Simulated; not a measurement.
# YAs: a sweep of the smearing, part 2 of 2

How much do the results for YAs depend on the smearing?

DFT PBE; a database cell (COD).

## 5. With Fermi–Dirac smearing of 0.28 eV

input.yaml

```yaml
crystal:
  lattice:
    - [0.0, 2.893, 2.893]
    - [2.893, 0.0, 2.893]
    - [2.893, 2.893, 0.0]
  atoms:
    - { symbol: "Y", position: [0.0, 0.0, 0.0] }
    - { symbol: As, position: [0.5, 0.5, 0.5] }
kpoints:
  mp_grid: { grid: [12, 12, 12] }
scf:
  occupations: { method: fermi_dirac, width: 0.28 }
hamiltonian:
  xc: pbe
  pseudopotentials: { kind: all_electron, lapw: { basis_error: 0.00025 } }
output:
  forces: true
  stress: true
  eigenvalues: true
```

Run with:

```bash
dft run input.yaml --threads 1 --pin off --max-ram 2048MiB --backend cpu --events-out ev --progress --plain --runs-dir out
```

What it wrote:

```text
LAPW: plane waves up to 7.807 Å⁻¹, error target 2.5e-4 eV per atom; small_component_spin mean_spin; As in spheres of 1.448 Å, 23 of its electrons in bands, Dirac shells []; Y in spheres of 1.445 Å, 29 of its electrons in bands, Dirac shells []
band count auto-derived: 34 (N_el = 52.0; filled up to band 26; 32 by the electrons, moments and atoms)
Engine: dft
Pseudopotentials: kind: all_electron
Pseudopotential: Y, LAPW, valence charge 29, Koelling and Harmon's equation, gaussian nucleus
Pseudopotential: As, LAPW, valence charge 23, Koelling and Harmon's equation, gaussian nucleus
Functional definition: PBE
  parameter kappa = 0.804
  parameter beta = 0.06672455060314922
  exchange = pbe_x(kappa = kappa, mu = beta*pi^2/3)
  correlation = pbe_c(beta = beta)
Crystal: 2 atoms, lattice volume = 48.426 Å³
Basis set: ecut = 232.21513352873373 eV, 387 PW (Γ), exchange–correlation at level 2
Bands: 34, of which v1, the nominal top of the filled ones, is band 26 counted from 1 (25 counted from 0)
Symmetry: 48 space group operations
Space group: Fm-3m (ITA 225), of the structure as read, at distance tolerance 3.6e-5 Å
k-points: 72 of 1728
Non-local potential: Y, projectors of the file, none
Non-local potential: As, projectors of the file, none
Initial density: superposition of atomic densities (chi_scale 0.1, normalization cell, long waves kept (reshape's long-wave potential 0.00 eV rms))
Initial wavefunctions: plane waves of lowest kinetic energy (no species holds an atomic orbital)
Functional: x = pbe(κ = 0.804, μ = 0.2195149727645171), c = pbe(β = 0.06672455060314922)
iter 1 solved again at ethr=1.76e-3 eV; its pass at ethr=1.00e-1 eV (dr2=9.13e-1 eV) is discarded
SCF iter   1: F=—  HF=-153646.668269 eV  |F-HF|=—  |Δ(HF+E_count)|=         —  Δρ=3.03e-2  dr2=9.13e-1  ethr=1.76e-3  ⟨swp⟩=2.0  Hψ=14486  notcnv=0
preconditioner: auto → Kerker (q_TF=auto, 2.761 Å⁻¹)  [metal: Δε(μ)=0.223 eV  Ē_g=10.124 eV  σ=0.280 eV  W_gap=0.20  n_scr=14 (ndim 8)  ℏωp=15.1 eV  f_vac=0.000  D(μ)=0.24/eV (n_scr^D=0)]
SCF iter   2: F=—  HF=-153646.458751 eV  |F-HF|=—  |Δ(HF+E_count)|=   2.10e-1  Δρ=1.87e-2  dr2=3.61e-1  ethr=1.76e-3  ⟨swp⟩=2.0  Hψ=7058  notcnv=0
SCF iter   3: F=—  HF=-153646.417575 eV  |F-HF|=—  |Δ(HF+E_count)|=   4.12e-2  Δρ=9.52e-3  dr2=9.98e-2  ethr=6.93e-4  ⟨swp⟩=2.0  Hψ=6625  notcnv=0
iter 4 solved again at ethr=1.64e-6 eV; its pass at ethr=1.92e-4 eV (dr2=8.55e-4 eV) is discarded
SCF iter   4: F=—  HF=-153646.422090 eV  |F-HF|=—  |Δ(HF+E_count)|=         —  Δρ=1.74e-3  dr2=8.55e-4  ethr=1.64e-6  ⟨swp⟩=2.2  Hψ=12082  notcnv=0
the basis was enlarged: its passes take 487.4 KiB over the memory plan, 1 of 1 planned eigensolver slots
SCF iter   5: F=—  HF=-153646.419245 eV  |F-HF|=—  |Δ(HF+E_count)|=   2.84e-3  Δρ=8.18e-4  dr2=3.80e-4  ethr=1.64e-6  ⟨swp⟩=2.9  Hψ=7365  notcnv=0
SCF iter   6: F=—  HF=-153646.418960 eV  |F-HF|=—  |Δ(HF+E_count)|=   2.85e-4  Δρ=5.21e-4  dr2=1.12e-4  ethr=7.31e-7  ⟨swp⟩=2.0  Hψ=7149  notcnv=0
SCF iter   7: F=—  HF=-153646.418985 eV  |F-HF|=—  |Δ(HF+E_count)|=   2.49e-5  Δρ=1.85e-4  dr2=1.97e-5  ethr=2.15e-7  ⟨swp⟩=2.0  Hψ=7154  notcnv=0
SCF iter   8: F=—  HF=-153646.418990 eV  |F-HF|=—  |Δ(HF+E_count)|=   4.80e-6  Δρ=2.83e-5  dr2=4.32e-7  ethr=3.79e-8  ⟨swp⟩=3.0  Hψ=7343  notcnv=0
SCF iter   9: F=-153646.418990 eV  HF=-153646.418990 eV  |F-HF|=1.66e-8  |Δ(HF+E_count)|=   3.79e-7  Δρ=1.05e-5  dr2=9.26e-8  ethr=8.30e-10  ⟨swp⟩=3.0  Hψ=7445  notcnv=0
SCF 1 converged in 9 iterations: F = -153646.418990 eV  dr2 = 9.26e-8
SCF converged after 9 iterations
Free energy (F): -153646.418990 eV
Harris-Foulkes:  -153646.418990 eV  (|F-HF|=1.66e-8)
Internal energy: -153646.314185 eV  (E = F + TS)
E sigma→0 (E₀):  -153646.366588 eV
Entropy (-TS):   -0.104805 eV (-52.403 meV/atom)
Fermi energy:    12.051348 eV
--- Per-component energies (eV) ---
  E_band       = -4968.962906
  E_kinetic    = 157900.457413
  E_xc         = -5269.115690
  E_electrostatic = -306277.655909  (all electrons and nuclei)
  E_smearing   = -0.104805  (= −TS)
  E_closure    = 0.000000  (closes the sum)
  E_atoms      = -153633.990813  (free atoms, spherical and without spin; not in F)
  Σ components = -153646.418990   (vs F -153646.418990, Δ=0.00e0)
  Basis errors (estimates in eV, not in F): energy 8.7e-5 per atom: plane waves 7.7e-5 (4.0e-5 summed), levels above the bands 3.0e-17, relativity 1.8e-8, radial functions 1.0e-5, core shells 2.2e-13; eigenvalues (radial functions only) 5.7e-7; not estimated: angular momenta, meshes, grids; target (lapw.basis_error) 2.5e-4; muffin-tin radii As 1.448 Å, Y 1.445 Å
--- Forces (eV/Å), atoms counted from 1 ---
  atom   1  Y      0.00000000     0.00000000     0.00000000
  atom   2  As     0.00000000     0.00000000     0.00000000
  max |Σ_I F_I| component: 3.06e-30 eV/Å
--- Stress (GPa, compression-positive) ---
        1.583112      -0.000000       0.000000
       -0.000000       1.583112      -0.000000
        0.000000      -0.000000       1.583112
  P = ⅓ Tr σ = 1.5831 GPa (15.831 kbar)
--- Band table (eV; the first three rows and the last of 72) ---
  k-point 0: bands = ["-351.0745", "-268.7818", "-268.7818", "-268.7818", "-172.0139", "-133.3943", "-133.3943", "-133.3943", "-133.3849", "-133.3849", "-115.3857", "-115.3857", "-115.3857", "-30.3360", "-22.4433", "-22.4433", "-22.4285", "-22.4285", "-22.4285", "-10.2847", "-10.2847", "-10.2847", "1.0001", "12.4878", "12.4878", "12.4878", "13.4139", "13.4139", "13.4139", "14.1793", "14.1793", "15.7455", "19.7045", "25.6612"]
  k-point 1: bands = ["-351.0745", "-268.7818", "-268.7818", "-268.7818", "-172.0139", "-133.3943", "-133.3943", "-133.3943", "-133.3849", "-133.3849", "-115.3857", "-115.3857", "-115.3857", "-30.3351", "-22.4433", "-22.4433", "-22.4284", "-22.4284", "-22.4284", "-10.2999", "-10.2856", "-10.2856", "1.0782", "11.7547", "12.0454", "12.0454", "13.5735", "13.5735", "13.6834", "14.6943", "14.6943", "16.2630", "19.9728", "24.5948"]
  k-point 2: bands = ["-351.0745", "-268.7818", "-268.7818", "-268.7818", "-172.0139", "-133.3943", "-133.3943", "-133.3943", "-133.3849", "-133.3849", "-115.3857", "-115.3857", "-115.3857", "-30.3326", "-22.4435", "-22.4435", "-22.4284", "-22.4283", "-22.4283", "-10.3410", "-10.2881", "-10.2881", "1.3006", "10.5934", "11.3641", "11.3641", "13.8883", "13.8883", "13.8934", "15.7423", "15.7423", "17.3643", "20.5923", "23.3577"]
  k-point 71: bands = ["-351.0745", "-268.7818", "-268.7818", "-268.7818", "-172.0139", "-133.3943", "-133.3943", "-133.3943", "-133.3849", "-133.3849", "-115.3857", "-115.3857", "-115.3857", "-30.3190", "-22.4435", "-22.4416", "-22.4280", "-22.4280", "-22.4270", "-10.4055", "-10.4055", "-10.3594", "2.2025", "9.6027", "9.6027", "9.6765", "14.7970", "14.7970", "15.8611", "16.5410", "16.7518", "21.2004", "21.5037", "21.6158"]
```

Wall time 32 s (1 thread of Arm Neoverse V1, shared host); peak memory 0.46 GiB.

In short: pressure 1.58 GPa; no gap.

## 6. With tetrahedron filling

Edit input.yaml of step 5 so:

```diff
@@ -11,3 +11,3 @@
 scf:
-  occupations: { method: fermi_dirac, width: 0.28 }
+  occupations: { method: tetrahedron }
 hamiltonian:
```

Run with:

```bash
dft run input.yaml --threads 1 --pin off --max-ram 2048MiB --backend cpu --events-out ev --progress --plain --runs-dir out
```

What it wrote:

```text
Warning: output.forces, output.stress, relax.cell or npt_langevin: where a Kohn–Sham band that disperses or a degenerate level is filled in part under the method tetrahedron, the forces or the stress that this run publishes need not agree with its energy (scf.occupations.method in the input reference, under Limitations); prefer a smearing scheme for the forces or the stress
LAPW: plane waves up to 7.807 Å⁻¹, error target 2.5e-4 eV per atom; small_component_spin mean_spin; As in spheres of 1.448 Å, 23 of its electrons in bands, Dirac shells []; Y in spheres of 1.445 Å, 29 of its electrons in bands, Dirac shells []
[... 9 set-up lines as earlier in the session ...]
davidson cushion auto → on  (no smearing: the cushion is to keep the highest requested band from converging to the state above it; pin scf.eigensolver.cushion to override)
Crystal: 2 atoms, lattice volume = 48.426 Å³
Basis set: ecut = 232.21513352873373 eV, 387 PW (Γ), exchange–correlation at level 2
Bands: 32, of which v1, the nominal top of the filled ones, is band 26 counted from 1 (25 counted from 0)
[... 2 set-up lines as earlier in the session ...]
k-points: 72 of 1728
[... 5 set-up lines as earlier in the session ...]
iter 1 solved again at ethr=1.86e-3 eV; its pass at ethr=1.00e-1 eV (dr2=9.69e-1 eV) is discarded
SCF iter   1: F=—  HF=-153646.642143 eV  |F-HF|=—  |Δ(HF+E_count)|=         —  Δρ=3.12e-2  dr2=9.69e-1  ethr=1.86e-3  ⟨swp⟩=2.0  Hψ=13723  notcnv=0
preconditioner: auto → Kerker (q_TF=auto, 2.761 Å⁻¹)  [metal: no gap  n_scr=14 (ndim 8)  ℏωp=15.1 eV  f_vac=0.000]
SCF iter   2: F=—  HF=-153646.418807 eV  |F-HF|=—  |Δ(HF+E_count)|=   2.23e-1  Δρ=1.93e-2  dr2=3.81e-1  ethr=1.86e-3  ⟨swp⟩=2.0  Hψ=7271  notcnv=0
SCF iter   3: F=—  HF=-153646.376269 eV  |F-HF|=—  |Δ(HF+E_count)|=   4.25e-2  Δρ=9.80e-3  dr2=1.05e-1  ethr=7.33e-4  ⟨swp⟩=2.0  Hψ=6829  notcnv=0
iter 4 solved again at ethr=1.75e-6 eV; its pass at ethr=2.03e-4 eV (dr2=9.10e-4 eV) is discarded
SCF iter   4: F=—  HF=-153646.383026 eV  |F-HF|=—  |Δ(HF+E_count)|=         —  Δρ=1.80e-3  dr2=9.11e-4  ethr=1.75e-6  ⟨swp⟩=2.2  Hψ=12464  notcnv=0
the basis was enlarged: its passes take 487.4 KiB over the memory plan, 1 of 1 planned eigensolver slots
SCF iter   5: F=—  HF=-153646.379261 eV  |F-HF|=—  |Δ(HF+E_count)|=   3.77e-3  Δρ=8.68e-4  dr2=4.37e-4  ethr=1.75e-6  ⟨swp⟩=3.0  Hψ=7953  notcnv=0
SCF iter   6: F=—  HF=-153646.378980 eV  |F-HF|=—  |Δ(HF+E_count)|=   2.80e-4  Δρ=5.47e-4  dr2=1.26e-4  ethr=8.41e-7  ⟨swp⟩=2.0  Hψ=7344  notcnv=0
SCF iter   7: F=—  HF=-153646.379008 eV  |F-HF|=—  |Δ(HF+E_count)|=   2.78e-5  Δρ=1.88e-4  dr2=1.93e-5  ethr=2.42e-7  ⟨swp⟩=2.7  Hψ=7399  notcnv=0
SCF iter   8: F=—  HF=-153646.379030 eV  |F-HF|=—  |Δ(HF+E_count)|=   2.20e-5  Δρ=2.79e-5  dr2=4.19e-7  ethr=3.71e-8  ⟨swp⟩=3.0  Hψ=7874  notcnv=0
SCF iter   9: F=-153646.379030 eV  HF=-153646.379030 eV  |F-HF|=1.75e-8  |Δ(HF+E_count)|=   3.22e-7  Δρ=1.04e-5  dr2=9.17e-8  ethr=8.06e-10  ⟨swp⟩=3.0  Hψ=7980  notcnv=0
SCF 1 converged in 9 iterations: F = -153646.379030 eV  dr2 = 9.17e-8
SCF converged after 9 iterations
Stability not checked: this state was not tested for a lower state beside it, because cold or Methfessel-Paxton smearing, or corrected tetrahedra, fill the levels in a way that the test cannot read (fill_not_monotonic; see scf.lower_state_search)
Free energy (F): -153646.379030 eV
Harris-Foulkes:  -153646.379030 eV  (|F-HF|=1.75e-8)
Internal energy: -153646.379012 eV  (E = F + TS)
E sigma→0 (E₀):  -153646.379030 eV
Entropy (-TS):   -0.000018 eV (-0.009 meV/atom)
Fermi energy:    12.016126 eV
--- Per-component energies (eV) ---
  E_band       = -4968.676562
  E_kinetic    = 157900.590751
  E_xc         = -5269.148107
  E_electrostatic = -306277.821655  (all electrons and nuclei)
  E_smearing   = -0.000018  (= −TS)
  E_closure    = 0.000000  (closes the sum)
  E_atoms      = -153633.990813  (free atoms, spherical and without spin; not in F)
  Σ components = -153646.379030   (vs F -153646.379030, Δ=0.00e0)
  Basis errors (estimates in eV, not in F): energy 8.7e-5 per atom: plane waves 7.7e-5 (4.0e-5 summed), levels above the bands 0.0e0, relativity 1.8e-8, radial functions 1.0e-5, core shells 2.5e-13; eigenvalues (radial functions only) 2.7e-7; not estimated: angular momenta, meshes, grids; target (lapw.basis_error) 2.5e-4; muffin-tin radii As 1.448 Å, Y 1.445 Å
--- Forces (eV/Å), atoms counted from 1 ---
  atom   1  Y      0.00000000     0.00000000     0.00000000
  atom   2  As     0.00000000    -0.00000000     0.00000000
  max |Σ_I F_I| component: 1.87e-30 eV/Å
--- Stress (GPa, compression-positive) ---
        1.654411      -0.000000       0.000000
       -0.000000       1.654411      -0.000000
        0.000000      -0.000000       1.654411
  P = ⅓ Tr σ = 1.6544 GPa (16.544 kbar)
--- Band table (eV; the first three rows and the last of 72) ---
  k-point 0: bands = ["-351.0949", "-268.8022", "-268.8022", "-268.8022", "-171.9715", "-133.4151", "-133.4151", "-133.4151", "-133.4051", "-133.4051", "-115.3433", "-115.3433", "-115.3433", "-30.3554", "-22.4012", "-22.4012", "-22.3865", "-22.3865", "-22.3865", "-10.3024", "-10.3024", "-10.3024", "1.0199", "12.5070", "12.5070", "12.5070", "13.4090", "13.4090", "13.4090", "14.1728", "14.1728", "15.7571"]
  k-point 1: bands = ["-351.0949", "-268.8022", "-268.8022", "-268.8022", "-171.9715", "-133.4151", "-133.4151", "-133.4151", "-133.4051", "-133.4051", "-115.3433", "-115.3433", "-115.3433", "-30.3545", "-22.4013", "-22.4013", "-22.3865", "-22.3865", "-22.3865", "-10.3176", "-10.3033", "-10.3033", "1.0981", "11.7689", "12.0596", "12.0596", "13.5691", "13.5691", "13.6825", "14.6923", "14.6923", "16.2755"]
  k-point 2: bands = ["-351.0949", "-268.8022", "-268.8022", "-268.8022", "-171.9715", "-133.4151", "-133.4151", "-133.4151", "-133.4051", "-133.4051", "-115.3433", "-115.3433", "-115.3433", "-30.3520", "-22.4014", "-22.4014", "-22.3865", "-22.3863", "-22.3863", "-10.3585", "-10.3058", "-10.3058", "1.3209", "10.6057", "11.3755", "11.3755", "13.8832", "13.8832", "13.8934", "15.7432", "15.7432", "17.3774"]
  k-point 71: bands = ["-351.0949", "-268.8022", "-268.8022", "-268.8022", "-171.9715", "-133.4151", "-133.4151", "-133.4151", "-133.4051", "-133.4051", "-115.3433", "-115.3433", "-115.3433", "-30.3384", "-22.4014", "-22.3996", "-22.3860", "-22.3860", "-22.3851", "-10.4229", "-10.4229", "-10.3768", "2.2259", "9.6121", "9.6121", "9.6872", "14.7964", "14.7964", "15.8563", "16.5296", "16.7451", "21.2044"]
```

Wall time 29 s (1 thread of Arm Neoverse V1, shared host); peak memory 0.46 GiB.

## 7. All runs together

```
                            smearing  energy from the first row (meV/atom)  SCF cycles, by the record's count  time
Methfessel–Paxton smearing of 0.2 eV                                  0.00                                  7  26 s
        Gaussian smearing of 0.05 eV                                  0.25                                 10  31 s
     Fermi–Dirac smearing of 0.01 eV                                  0.30                                  7  26 s
     Fermi–Dirac smearing of 0.28 eV                                  6.22                                  9  32 s
                 tetrahedron filling                                 -0.01                                  9  29 s
```

Energies are those extrapolated to zero smearing.

## 8. Summary of results

The summary covers parts 1 to 2.

| quantity | value |
| --- | --- |
| largest change of energy from «Methfessel–Paxton smearing of 0.2 eV» (zero smearing) | 6.2 meV/atom (Fermi–Dirac smearing of 0.28 eV) |
| pressure, lowest to highest (LAPW) | 1.58 to 1.61 GPa |

What this shows: Across the runs the energy spans 6.2 meV/atom. The pressure spans 0.03 GPa (LAPW, the tetrahedron run left out, since its derivatives are unreliable).
